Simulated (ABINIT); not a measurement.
The system is TiMo.

```
Mo Ti
1.0
     1.59357   -2.36042    0.00000
     1.59357    2.36042    0.00000
     0.00000    0.00000    4.25072
Mo Ti
1 1
Cartesian
  0.0000 0.0000 0.0000
  1.5936 0.0000 2.1254
```

The cell comes from a database or a generator and needn't be the stable form of this composition.

| Item | Value |
| --- | --- |
| Program | ABINIT 10.8.3 (patched build) |
| Task | relaxation of cell and atoms |
| Functional | PBEsol |
| Potentials or basis | JTH PAW PBE v2.0 |
| Cutoff | 408 eV |
| k mesh | 10 × 10 × 6 |
| Occupations | fermi-dirac, width 0.05 eV |
| Spin | no spin polarisation |

At the start: pressure -6.1 GPa; volume 15.99 Å³/atom.

Problem. Where does the relaxation end?

Solution. Over 6 steps the energy falls by 12.3 meV/atom and the volume is 15.44 Å³/atom (-3.4 %); space group Cmmm (No. 65, to 0.05 Å).

The path:
| step | energy change (eV) | largest force (eV/Å) | pressure (GPa) | volume (Å³) |
| --- | --- | --- | --- | --- |
| 1 | 0.0000 | 0.0000 | -6.13 | 31.98 |
| 2 | -0.0175 | 0.0000 | -2.95 | 31.38 |
| 3 | -0.0230 | 0.0000 | 0.26 | 30.83 |
| 4 | -0.0234 | 0.0000 | 0.21 | 30.84 |
| 5 | -0.0245 | 0.0000 | 0.05 | 30.87 |
| 6 | -0.0245 | 0.0000 | 0.00 | 30.88 |

Final structure:
```yaml
crystal:
  lattice:
    - [1.57683, -2.30548, 0.00000]
    - [1.57683, 2.30548, 0.00000]
    - [0.00000, 0.00000, 4.24726]
  atoms:
    - { symbol: Mo, position: [0.00000, 0.00000, 0.00000] }
    - { symbol: Ti, position: [0.50000, 0.50000, 0.50000] }
```

Caveat: the PAW data sets were made with another functional, which shifts forces and pressure a little.

The PBEsol cell relaxation behind this (2 atoms in its input) took 8.9 min of wall time on one thread of Intel Xeon at 2.5 GHz (Skylake/Cascade Lake). The command was `abinit run.abi > log 2>&1`. The host was shared, so the time is rough.
